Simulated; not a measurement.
## VRu (Pm-3m)

Computed with DFT PBEsol, scalar-relativistic, plane waves, PAW.

Plane waves to 420 eV, a k mesh through Γ of 14×14×14 on the computed 2-atom cell and Gaussian smearing (0.10 eV); collinear spin from starting moments 0.3 0 μB.

The structure is relaxed at this level of theory with its symmetry kept. Whether it is the stable form of this composition wasn't checked.

Space group Pm-3m (No. 221). a = 2.971 Å, b = 2.971 Å, c = 2.971 Å, α = 90.00°, β = 90.00°, γ = 90.00°
```
atom site symmetry x y z
   V    1b m-3m  0.5000  0.5000  0.5000
  Ru    1a m-3m  0.0000  0.0000  0.0000
```

| Item | Value |
| --- | --- |
| Space group | Pm-3m (No. 221) |
| Volume per atom | 13.12 Å³ |
| Formation energy from the elements' standard states (uncorrected) | -0.214 eV/atom |
| Kohn–Sham band gap | none (metal) |
| Density of states at the Fermi level | 3.12 states/eV per cell |
| Löwdin character within 0.5 eV of the Fermi level | V 3d 66 %, Ru 4d 30 % |
| Bulk modulus | 266 GPa |
| Its pressure derivative | 4.8 |
| Bader charges (e) | V (1 in the cell) 0.99, Ru (1 in the cell) -0.99 |
| Total moment | 0.30 μB per cell |
| Site moments (μB; atoms counted from 1 over the whole cell) | V (atom 1) 0.27 |

Only this magnetic start was tried.

Timing: 8 of the runs behind this needed 1.5 to 65 s of wall time each (median 16 s), on 1 to 4 threads of Arm Neoverse V1 or Arm Neoverse V2 (where recorded). Of these: PBEsol single point (4 runs), 11 to 27 s each on one thread; PBEsol cell relaxation, 65 s on one thread. The times give a sense of scale, and aren't a controlled comparison. Some hosts were shared, and the program was a development build.
